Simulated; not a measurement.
Geometry optimisation: input, command and trajectory.

```yaml
crystal:
  lattice:
    - [3.0303915928, 0.0, 0.0]
    - [0.0, 3.0303915928, 0.0]
    - [0.0, 0.0, 2.9711541672]
  atoms:
    - { symbol: Ti, position: [0.5, 0.5, 0.5] }
    - { symbol: Ni, position: [0.0, 0.0, 0.0] }
basis:
  ecutwfc: 420
kpoints:
  mp_grid: { grid: [16, 16, 12] }
hamiltonian:
  xc: pbe
  dispersion: d3bj
scf:
  occupations: { method: gaussian, width: 0.1 }
output:
  forces: true
  stress: true
  eigenvalues: true
relax:
  adjacent_minimum: "off"
  f_tol: 0.005
  max_steps: 50
  cell: { stress_tol: 0.05 }
```

```bash
dft run input.yaml --threads 1 --pin off --max-ram 2560MiB --backend cpu --events-out ev --progress --plain --runs-dir out
```

Theory: DFT PBE+D3(BJ), scalar-relativistic, plane waves, PAW.

Of 6 frames 6 are shown, positions in Å and forces in eV/Å; the SCF threshold varies from step to step. Steps run on the plane waves of an earlier cell, with a Pulay correction in the pressure. The basis is chosen afresh for the last frame, the zero of the energies, and at times for earlier ones too; energy and pressure step there, also at an unchanged geometry.

```xyz
2
Lattice="3.0304 0.0000 0.0000 0.0000 3.0304 0.0000 0.0000 0.0000 2.9712" Properties=species:S:1:pos:R:3:forces:R:3 pbc="T T T" step=1 free_energy_over_end_meV_per_atom=11.76 pressure_GPa=-6.55
Ti    1.5152    1.5152    1.4856    0.0000    0.0000    0.0000
Ni    0.0000    0.0000    0.0000    0.0000    0.0000    0.0000
2
Lattice="2.9879 0.0000 0.0000 0.0000 2.9879 0.0000 0.0000 0.0000 2.9294" Properties=species:S:1:pos:R:3:forces:R:3 pbc="T T T" step=2 free_energy_over_end_meV_per_atom=-0.12 pressure_GPa=0.15
Ti    1.4940    1.4940    1.4647    0.0000    0.0000    0.0000
Ni    0.0000    0.0000    0.0000    0.0000    0.0000    0.0000
2
Lattice="2.9897 0.0000 0.0000 0.0000 2.9897 0.0000 0.0000 0.0000 2.9287" Properties=species:S:1:pos:R:3:forces:R:3 pbc="T T T" step=3 free_energy_over_end_meV_per_atom=-0.13 pressure_GPa=-0.01
Ti    1.4949    1.4949    1.4643    0.0000    0.0000    0.0000
Ni    0.0000    0.0000    0.0000    0.0000    0.0000    0.0000
2
Lattice="2.9910 0.0000 0.0000 0.0000 2.9910 0.0000 0.0000 0.0000 2.9263" Properties=species:S:1:pos:R:3:forces:R:3 pbc="T T T" step=4 free_energy_over_end_meV_per_atom=-0.14 pressure_GPa=-0.03
Ti    1.4955    1.4955    1.4632    0.0000    0.0000    0.0000
Ni    0.0000    0.0000    0.0000    0.0000    0.0000    0.0000
2
Lattice="2.9916 0.0000 0.0000 0.0000 2.9916 0.0000 0.0000 0.0000 2.9246" Properties=species:S:1:pos:R:3:forces:R:3 pbc="T T T" step=5 free_energy_over_end_meV_per_atom=-0.14 pressure_GPa=0.00
Ti    1.4958    1.4958    1.4623    0.0000    0.0000    0.0000
Ni    0.0000    0.0000    0.0000    0.0000    0.0000    0.0000
2
Lattice="2.9916 0.0000 0.0000 0.0000 2.9916 0.0000 0.0000 0.0000 2.9246" Properties=species:S:1:pos:R:3:forces:R:3 pbc="T T T" step=6 free_energy_over_end_meV_per_atom=0.00 pressure_GPa=0.02
Ti    1.4958    1.4958    1.4623    0.0000    0.0000    0.0000
Ni    0.0000    0.0000    0.0000    0.0000    0.0000    0.0000
```

Spin polarisation was left out, and a magnetic state may lie lower.

Run time: the PBE+D3(BJ) cell relaxation behind this (2 atoms in its input) took 30 s on one thread (processor not recorded). The program was a development build.
